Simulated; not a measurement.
**Notes on SrGaGeH**

```xyz
4
Lattice="4.1878 0.0000 0.0000 -2.0939 3.6267 0.0000 0.0000 0.0000 4.9287" Properties=species:S:1:pos:R:3 pbc="T T T"
Sr    0.0000    0.0000    0.0000
H     2.0941    1.2088    4.4634
Ge   -0.0002    2.4179    2.1696
Ga    2.0941    1.2088    2.7527
```

Single point with PBE, no spin polarisation. Cutoff 420 eV, PAW datasets, 9×9×7 Γ-centred k mesh, fermi-dirac filling (width 0.1 eV).

Task: What is the band gap?

Result: The gap on the k mesh is 0.67 eV; the mesh may miss the band edges, so the true gap of this level can be smaller.

Task: How is the charge shared?

Result: Bader charges in e: Sr +1.35, Ga +0.20, Ge -0.98, H -0.57. In the mean Sr gives up most and Ge takes most.

Task: Describe some of the short contacts.

Result: H–Ga at 1.71 Å: least valence density 0.57 e/Å³ and ELF 0.51 there. Sr–H at 2.46 Å: least valence density 0.15 e/Å³ and ELF 0.10 there, a closed-shell (ionic or weak) contact. Ge–Ga at 2.49 Å: least valence density 0.42 e/Å³ and ELF 0.61 there. Both are smooth PAW fields, read partly inside the augmentation spheres.

Task: Which atom feels the largest force, and which way?

Result: The largest is on H2: 0.24 eV/Å, components (0.00, 0.00, 0.24). It makes 180° with the line to a nearest neighbour, Ga4 at 1.71 Å, pointing away from it.

Origin: a database entry at a rescaled volume. Caveats: an odd or shifted mesh can miss the band edges, so this level's true gap may be smaller.

Timing: the run behind this (4 atoms in its input) needed 58 s of wall time on one thread (processor not recorded). The program was a development build.
